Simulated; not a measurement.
Computed with an electronic-structure code, DFT PBE, scalar-relativistic, plane waves, PAW.

Plane waves to 420 eV, a k mesh through Γ of 15×15×15 on the computed 4-atom cell and Gaussian smearing (0.10 eV); no spin polarisation.

```
Zr C N
1.0
     1.66594    0.96183    5.52165
    -1.66594    0.96183    5.52165
     0.00000   -1.92366    5.52165
Zr C N
2 1 1
Direct
  0.73591 0.73591 0.73591
  0.26409 0.26409 0.26409
  0.00000 0.00000 0.00000
  0.50000 0.50000 0.50000
```

Q: Is this geometry at equilibrium? Which atom feels the largest force?

A: It isn't. Atom 1 (Zr) feels (0.00, 0.00, 6.62) eV/Å, 6.617 eV/Å in size, and symmetry-related atoms feel the same size.

Q: Give all forces and the stress.

A:
```json
{"atom": "Zr1", "Fx": "0.000", "Fy": "0.000", "Fz": "6.617"}
{"atom": "Zr2", "Fx": "0.000", "Fy": "0.000", "Fz": "-6.617"}
{"atom": "C3", "Fx": "0.000", "Fy": "0.000", "Fz": "0.000"}
{"atom": "N4", "Fx": "0.000", "Fy": "0.000", "Fz": "0.000"}
```
Stress (GPa, compression positive):
```
0.50 0.00 0.00
0.00 0.50 0.00
0.00 0.00 2.01
```

Spin polarisation was left out, and a magnetic state may lie lower.

Time and hardware: the PBE single point behind this (4 atoms in its input) took 16 s of wall time on one thread (processor not recorded). Command: `dft run input.yaml --threads 1 --pin off --max-ram 1331MiB --backend cpu --events-out ev --progress --plain --runs-dir out`. The program was a development build.
